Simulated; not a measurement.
# LiHO: properties at the relaxed cell

One table from this session's results is given with a row withheld; the runs are named, their logs left out.

Program: an electronic-structure code. Level of theory: DFT PBE+D3(BJ), scalar-relativistic, plane waves, PAW. These are calculated values, not measurements.

### The structure to begin with

Symmetry: P4/nmm, No. 129, tetragonal system. Conventional cell: a = 3.511 Å, b = 3.511 Å, c = 4.097 Å, α = 90.00°, β = 90.00°, γ = 90.00°. Li (site symmetry -4m2) is surrounded by 4 O at 1.95 Å. H (site symmetry 4mm) has 1 O at 0.97 Å as nearest neighbours. Around O (site symmetry 4mm) lie 1 H at 0.97 Å.

Structure file:

```xyz
6
Lattice="4.0965 0.0000 0.0000 0.0000 2.4825 2.4827 0.0000 -2.4825 2.4827" Properties=species:S:1:pos:R:3 pbc="T T T"
Li    2.0483    0.0000    2.2158
Li    2.0483    0.0000    4.6986
H     0.2415   -1.2412    3.4578
H     3.8550    1.2412    3.4578
O     1.2087   -1.2412    3.4571
O     2.8879    1.2412    3.4571
```

It goes back to an entry of the Materials Project, which need not be the stable form.

This cell was relaxed beforehand with the same method: volume 8.42 Å³/atom, gap on the mesh 4.36 eV.

Set-up of the first run:

Input file input.yaml:

```yaml
crystal:
  lattice:
    - [4.0965482452, 0.0, 0.0]
    - [0.0, 2.4824625282, 2.482733596]
    - [0.0, -2.4824625282, 2.482733596]
  atoms:
    - { symbol: Li, position: [0.5, 0.4462513563, 0.4462513563] }
    - { symbol: Li, position: [0.5, 0.9462513563, 0.9462513563] }
    - { symbol: H, position: [0.0589605251, 0.44637861, 0.94637861] }
    - { symbol: H, position: [0.9410394749, 0.94637861, 0.44637861] }
    - { symbol: O, position: [0.2950528442, 0.4462270337, 0.9462270337] }
    - { symbol: O, position: [0.7049471558, 0.9462270337, 0.4462270337] }
basis:
  ecutwfc: 420
kpoints:
  mp_grid: { grid: [6, 6, 6] }
hamiltonian:
  xc: pbesol
scf:
  occupations: { method: gaussian, width: 0.02 }
output:
  forces: true
  stress: true
  eigenvalues: true
relax:
  adjacent_minimum: "off"
  f_tol: 0.005
  max_steps: 50
  cell: { stress_tol: 0.05 }
```

On the command line:

```sh
> dft run input.yaml --threads 2 --pin off --max-ram 5120MiB --backend cpu --events-out ev --progress --plain --runs-dir out
```

Among the steps run: Relaxing with PBEsol; Relaxing with PBE; The cell under LDA; The cell under r2SCAN.

One table of the session follows, with a row left open; its other results are not shown here.

It belongs to the step «Relaxed cells side by side». 

```
functional  a (Å)  b (Å)  c (Å)  volume (Å³/atom)  gap on the mesh (eV)
PBE+D3(BJ)  4.097  3.511  3.511              8.42                  4.36
    PBEsol      ?      ?      ?                 ?                     ?
       PBE  4.588  3.569  3.569              9.74                  3.99
       LDA  4.068  3.422  3.422              7.94                  4.27
    r2SCAN  4.284  3.510  3.510              8.80                  4.86
```

Q: Estimate the row for PBEsol from the others.

As computed: a (Å): 4.274; b (Å): 3.519; c (Å): 3.519; volume (Å³/atom): 8.82; gap on the mesh (eV): 4.06. In the column «a (Å)» it lies between PBE+D3(BJ) (4.097) and r2SCAN (4.284).

Wall-clock times with 6 atoms in the input, where recorded: PBE+D3(BJ) cell relaxation, 2.9 s; PBEsol cell relaxation, 14 s; LDA cell relaxation, 15 s; r2SCAN cell relaxation, 22 s; PBE cell relaxation, 26 s. They ran on 2 threads of Intel Xeon Platinum 8488C (Sapphire Rapids). This isn't a like-for-like benchmark. The hosts were shared, so the times are rough. The program was a development build.
